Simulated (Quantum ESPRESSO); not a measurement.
# Ta (P-1) in Quantum ESPRESSO: reference runs

Reference runs on Ta: the cell as given.

Program: Quantum ESPRESSO 7.5. These are calculated values, not measurements. Logs are shortened: lines on timing, memory, paths and dates and some standing lists are left out, and cuts for length are marked.

### Step 1. Starting point

The typed cell holds 2 atoms: a = 3.303 Å, b = 3.303 Å, c = 3.303 Å, α = 90.00°, β = 90.00°, γ = 90.00°.

This isn't the form of Ta at room conditions, which is bcc.

### Step 2. Single point, PBE

The input, pw.in:

```
&CONTROL
  calculation = 'scf'
  prefix = 'pwscf'
  outdir = './tmp'
  pseudo_dir = './pseudo'
  tprnfor = .true.
  tstress = .true.
  disk_io = 'low'
/
&SYSTEM
  ibrav = 0
  nat = 2
  ntyp = 1
  ecutwfc = 55
  ecutrho = 440
  nbnd = 20
  occupations = 'smearing'
  smearing = 'fd'
  degauss = 0.00367493
/
&ELECTRONS
  conv_thr = 4d-10
  electron_maxstep = 120
  mixing_beta = 0.5
/
ATOMIC_SPECIES
Ta   180.9479 Ta_pbe_v1.uspp.F.UPF
CELL_PARAMETERS angstrom
   0.0000000000   -3.3025600000    0.0000000000
  -3.3025600000    0.0000000000    0.0000000000
   0.0000000000    0.0000000000   -3.3025600000
ATOMIC_POSITIONS crystal
Ta     0.5946212400    0.4298517200    0.3880863600
Ta     0.9053787600    0.0701482800    0.1119136400
K_POINTS automatic
8 8 8 0 0 0
```

The input, pp_density.in:

```
&INPUTPP
  prefix = 'pwscf'
  outdir = './tmp'
  filplot = 'density.dat'
  plot_num = 0
/
&PLOT
  nfile = 1
  filepp(1) = 'density.dat'
  iflag = 3
  output_format = 6
  fileout = 'density.cube'
/
```

The input, pp_potential.in:

```
&INPUTPP
  prefix = 'pwscf'
  outdir = './tmp'
  filplot = 'potential.dat'
  plot_num = 11
/
&PLOT
  nfile = 1
  filepp(1) = 'potential.dat'
  iflag = 3
  output_format = 6
  fileout = 'potential.cube'
/
```

Potentials or basis: SSSP 1.3 efficiency PBE.

Launch:

```console
OMP_NUM_THREADS=1 pw.x -in pw.in > pw.out
OMP_NUM_THREADS=1 pp.x -in pp_density.in > pp_density.out
OMP_NUM_THREADS=1 pp.x -in pp_potential.in > pp_potential.out
```

pw.out:

```text
This program is part of the open-source Quantum ESPRESSO suite
     for quantum simulation of materials; please cite
         "P. Giannozzi et al., J. Phys.:Condens. Matter 21 395502 (2009);
         "P. Giannozzi et al., J. Phys.:Condens. Matter 29 465901 (2017);
         "P. Giannozzi et al., J. Chem. Phys. 152 154105 (2020);
     in publications or presentations arising from this work. More details at

     Message from routine setup:
     using ibrav=0 with symmetry is DISCOURAGED, use correct ibrav instead

     G-vector sticks info
     --------------------
     sticks:   dense  smooth     PW     G-vecs:    dense   smooth      PW
     Sum        1361     673    213                37993    13397    2325

     Using Slab Decomposition

     bravais-lattice index     =            0
     lattice parameter (alat)  =       6.2409  a.u.
     unit-cell volume          =     243.0797 (a.u.)^3
     number of atoms/cell      =            2
     number of atomic types    =            1
     number of electrons       =        26.00
     number of Kohn-Sham states=           20
     kinetic-energy cutoff     =      55.0000  Ry
     charge density cutoff     =     440.0000  Ry
     scf convergence threshold =      4.0E-10
     mixing beta               =       0.5000
     number of iterations used =            8  plain     mixing
     Exchange-correlation= SLA  PW   PBE  PBE
                           (   1   4   3   4   0   0   0)

     celldm(1)=   6.240934  celldm(2)=   0.000000  celldm(3)=   0.000000
     celldm(4)=   0.000000  celldm(5)=   0.000000  celldm(6)=   0.000000

     crystal axes: (cart. coord. in units of alat)
               a(1) = (   0.000000  -1.000000   0.000000 )
               a(2) = (  -1.000000   0.000000   0.000000 )
               a(3) = (   0.000000   0.000000  -1.000000 )

     reciprocal axes: (cart. coord. in units 2 pi/alat)
               b(1) = ( -0.000000 -1.000000 -0.000000 )
               b(2) = ( -1.000000 -0.000000 -0.000000 )
               b(3) = ( -0.000000 -0.000000 -1.000000 )

     PseudoPot. # 1 for Ta read from file:
     Ta_pbe_v1.uspp.F.UPF
     Pseudo is Ultrasoft + core correction, Zval = 13.0
     Generated by new atomic code, or converted to UPF format
     Using radial grid of  921 points,  7 beta functions with:
                l(1) =   0
                l(2) =   0
                l(3) =   1
                l(4) =   1
                l(5) =   2
                l(6) =   2
                l(7) =   3
     Q(r) pseudized with  6 coefficients,  rinner =    1.300   1.300   1.300
                                                       1.300   1.300   1.300
                                                       1.300

     atomic species   valence    mass     pseudopotential
     Ta               13.00   180.94790     Ta( 1.00)

      2 Sym. Ops., with inversion, found ( 1 have fractional translation)

   Cartesian axes

     site n.     atom                  positions (alat units)
         1        Ta     tau(   1) = (  -0.4298517  -0.5946212  -0.3880864  )
         2        Ta     tau(   2) = (  -0.0701483  -0.9053788  -0.1119136  )

     number of k points=   260  Fermi-Dirac smearing, width (Ry)=  0.0037

     Number of k-points >= 100: set verbosity='high' to print them.

     Dense  grid:    37993 G-vectors     FFT dimensions: (  48,  48,  48)

     Smooth grid:    13397 G-vectors     FFT dimensions: (  30,  30,  30)

     Initial potential from superposition of free atoms

     starting charge      25.9978, renormalised to      26.0000

     negative rho (up, down):  1.856E-01 0.000E+00
     Starting wfcs are   26 randomized atomic wfcs

     Self-consistent Calculation

     iteration #  1     ecut=    55.00 Ry     beta= 0.50
     Davidson diagonalization with overlap
     ethr =  1.00E-02,  avg # of iterations =  2.2

     Threshold (ethr) on eigenvalues was too large:
     Diagonalizing with lowered threshold

     Davidson diagonalization with overlap
     ethr =  8.11E-04,  avg # of iterations =  1.0

     negative rho (up, down):  1.883E-01 0.000E+00

     total energy              =    -283.00978163 Ry
     estimated scf accuracy    <       0.21566687 Ry

     iteration #  2     ecut=    55.00 Ry     beta= 0.50
     Davidson diagonalization with overlap
     ethr =  8.29E-04,  avg # of iterations =  2.1

     negative rho (up, down):  1.898E-01 0.000E+00

     total energy              =    -283.05354174 Ry
     estimated scf accuracy    <       0.00905607 Ry

     iteration #  3     ecut=    55.00 Ry     beta= 0.50
     Davidson diagonalization with overlap
     ethr =  3.48E-05,  avg # of iterations =  3.5

     negative rho (up, down):  1.912E-01 0.000E+00

     total energy              =    -283.05412918 Ry
     estimated scf accuracy    <       0.00121828 Ry

     iteration #  4     ecut=    55.00 Ry     beta= 0.50
     Davidson diagonalization with overlap
     ethr =  4.69E-06,  avg # of iterations =  3.0

     negative rho (up, down):  1.914E-01 0.000E+00

     total energy              =    -283.05425501 Ry
     estimated scf accuracy    <       0.00002762 Ry

     iteration #  5     ecut=    55.00 Ry     beta= 0.50
     Davidson diagonalization with overlap
     ethr =  1.06E-07,  avg # of iterations =  2.1

     negative rho (up, down):  1.915E-01 0.000E+00

     total energy              =    -283.05425921 Ry
     estimated scf accuracy    <       0.00000302 Ry

     iteration #  6     ecut=    55.00 Ry     beta= 0.50
     Davidson diagonalization with overlap
     ethr =  1.16E-08,  avg # of iterations =  1.8

     negative rho (up, down):  1.915E-01 0.000E+00

     total energy              =    -283.05425948 Ry
     estimated scf accuracy    <       0.00000006 Ry

     iteration #  7     ecut=    55.00 Ry     beta= 0.50
     Davidson diagonalization with overlap
     ethr =  2.17E-10,  avg # of iterations =  2.1

     negative rho (up, down):  1.915E-01 0.000E+00

     total energy              =    -283.05425949 Ry
     estimated scf accuracy    <          6.8E-09 Ry

     iteration #  8     ecut=    55.00 Ry     beta= 0.50
     Davidson diagonalization with overlap
     ethr =  2.63E-11,  avg # of iterations =  2.0

     negative rho (up, down):  1.915E-01 0.000E+00

     total energy              =    -283.05425949 Ry
     estimated scf accuracy    <          1.2E-09 Ry

     iteration #  9     ecut=    55.00 Ry     beta= 0.50
     Davidson diagonalization with overlap
     ethr =  4.53E-12,  avg # of iterations =  2.0

     negative rho (up, down):  1.915E-01 0.000E+00

     End of self-consistent calculation

     Number of k-points >= 100: set verbosity='high' to print the bands.

     the Fermi energy is    18.5296 ev

!    total energy              =    -283.05425949 Ry
     estimated scf accuracy    <          2.1E-11 Ry
     smearing contrib. (-TS)   =      -0.00103215 Ry
     internal energy E=F+TS    =    -283.05322734 Ry

     The total energy is F=E-TS. E is the sum of the following terms:
     one-electron contribution =     -56.20359695 Ry
     hartree contribution      =      41.13882881 Ry
     xc contribution           =     -85.35803890 Ry
     ewald contribution        =    -182.63042030 Ry

     convergence has been achieved in   9 iterations

     negative rho (up, down):  1.915E-01 0.000E+00

     Forces acting on atoms (cartesian axes, Ry/au):

     atom    1 type  1   force =    -0.76973513    0.69061393   -0.65642914
     atom    2 type  1   force =     0.76973513   -0.69061393    0.65642914

     Total force =     1.732247     Total SCF correction =     0.000025

     Computing stress (Cartesian axis) and pressure

     negative rho (up, down):  1.915E-01 0.000E+00
          total   stress  (Ry/bohr**3)                   (kbar)     P=      963.19
   0.00958656  -0.00474750   0.00450410         1410.23     -698.38      662.58
  -0.00474750   0.00576972  -0.00390913         -698.38      848.75     -575.05
   0.00450410  -0.00390913   0.00428660          662.58     -575.05      630.58

=------------------------------------------------------------------------------=
   JOB DONE.
=------------------------------------------------------------------------------=
```

It took 84 s on 1 thread of Intel Xeon Platinum 8375C at 2.90GHz (Ice Lake), shared host; peak memory 0.41 GiB.

What came out:

```
Free energy            : -3851.1494 eV
Pressure               : 96.3 GPa
Largest force          : 31.493 eV/Å
Band gap on the k mesh : none (metal or under the smearing width)
```

Forces in eV/Å, atoms in the order of the input:
```
Ta  -19.791  17.756 -16.877
Ta   19.791 -17.756  16.877
```

Caveat: the pressure on the cell as given is tens of GPa; forces of over 1 eV/Å show positions far from the minimum, so gaps and moduli don't describe the material at rest. The run has no spin-orbit coupling, so splittings on Ta are missing.
